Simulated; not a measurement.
SCF settings and convergence: Ni

Ni is taken as a measured crystal structure (space group Fm-3m), 1 atom in the cell. Source: COD entry 9012997, which need not be the ambient phase.

```xyz
1
Lattice="0.0000 1.7693 1.7693 1.7693 0.0000 1.7693 1.7693 1.7693 0.0000" Properties=species:S:1:pos:R:3 pbc="T T T"
Ni    0.0000    0.0000    0.0000
```

Numbers behind element symbols give the atom's place in this list.

Theory: DFT, PBE+U, PAW, plane waves, scalar-relativistic (development build ahead of 0.2.0).

```
Hubbard term (Dudarev form) : U − J = 6.2 eV on Ni d, on Löwdin-orthonormalised all-electron atomic orbitals
Plane-wave cutoff           : 420 eV
k-point mesh                : 13×13×13 (Γ-centred)
Occupations                 : Fermi–Dirac smearing, 0.1 eV
Valence electrons           : 18
Spin                        : collinear, starting moments Ni1 2.00 μB
```

Moments by site are taken inside atomic spheres; the rest lies between them.

The starting density is a sum of atomic densities. β is the mixing step of the charge; the magnetisation has a step of its own, which the program sets unless it is named.

A static U favours moments and orbital order; the result depends on U and need not be the measured state. With one magnetic atom in the cell its copies can only be parallel; orders in a larger cell may lie lower. Only one magnetic start was run, with no search, so the state need not be the lowest. The U is a test value, not one fitted to this metal, and a U on a metal's d shells tends to overstate moments.

The run was started with:
```sh
dft run input.yaml --threads 2 --pin off --max-ram 5120MiB --backend cpu --events-out ev --progress --plain --runs-dir out
```

Machine: 2 threads of Arm Neoverse V1, on a shared host.

One run per row. The search for lower states is off throughout, and rows that name a mixer don't switch to direct minimisation unless they say so. “A, then B” is a new run with the settings A changed by B. Counts include iterations that the program adds to test a close or to solve more bands, and some failed runs stop two short of their limit.

| settings | iteration limit | outcome | wall time (s) | result against the default run |
| --- | --- | --- | --- | --- |
| default SCF settings | default | converged in 10 iterations | 2.7 | reference |
| linear mixing, β 0.2, no preconditioner | 60 | not converged after 60 iterations | 4.6 | slow |
| linear mixing, β 0.2, no preconditioner, then Kerker preconditioner added | 60 | not converged after 60 iterations | 4.4 | slow |
| linear mixing, β 0.2, no preconditioner, then mixing history raised to 8 | 60 | converged in 16 iterations | 2.5 | the same free energy |
| linear mixing, β 0.2, no preconditioner, then iteration limit raised to 200 | 200 | converged in 80 iterations | 6.8 | the same free energy |
| linear mixing, β 0.2, no preconditioner, then β raised to 0.5 | 60 | not converged after 60 iterations | 11 | cycles |
| Fermi–Dirac width 0.003 eV, no switch to direct minimisation | 60 | converged in 11 iterations | 2.2 | free energy shifted by +22.1 meV/atom, zero-width estimate shifted by +2.6 meV/atom, pressure -0.5 GPa against 0.0 |
| k-point mesh 7x7x7 | 60 | converged in 11 iterations | 0.86 | free energy shifted by -2.4 meV/atom, pressure 1.0 GPa against 0.0, moments Ni1 0.87 μB against Ni1 0.75 |
| Broyden, β 0.7, history 2, no preconditioner | 60 | converged in 24 iterations | 3.4 | the same free energy |
| direct minimisation | 150 | converged in 11 iterations | 4.2 | the same free energy |
| MSR1 mixing, preconditioner none | 60 | converged in 10 iterations | 2 | the same free energy |
| Anderson, β 0.8, backtracking line search | 60 | converged in 14 iterations | 2.5 | the same free energy |
| linear mixing, β 0.9, no preconditioner | 60 | not converged after 60 iterations | 12 | cycles |
| linear mixing, β 0.9, no preconditioner, then a switch to direct minimisation allowed after 20 iterations, with a limit of 60 | 60 | converged in 29 iterations | 14 | the same free energy |
| linear mixing, β 0.9, no preconditioner, then Kerker preconditioner added | 60 | not converged after 60 iterations | 14 | cycles |
| linear mixing, β 0.9, no preconditioner, then mixing history raised to 8 | 60 | converged in 15 iterations | 2.6 | the same free energy |
| linear mixing, β 0.9, no preconditioner, then β lowered to 0.225 | 60 | not converged after 60 iterations | 4.7 | slow |
| Broyden, β 0.9, history 4, no preconditioner | 60 | converged in 19 iterations | 2.9 | the same free energy |

With the default settings (MSR1 mixing, preconditioner none) the run converges, spin-polarised, site moments Ni1 0.75 μB, total 0.69 μB per cell, no gap on the k-mesh. At the default threshold and band count the same state takes 10 iterations at best (“default SCF settings”) and 80 at worst (“linear mixing, β 0.2, no preconditioner, then iteration limit raised to 200”). 6 of 18 runs gave no result.
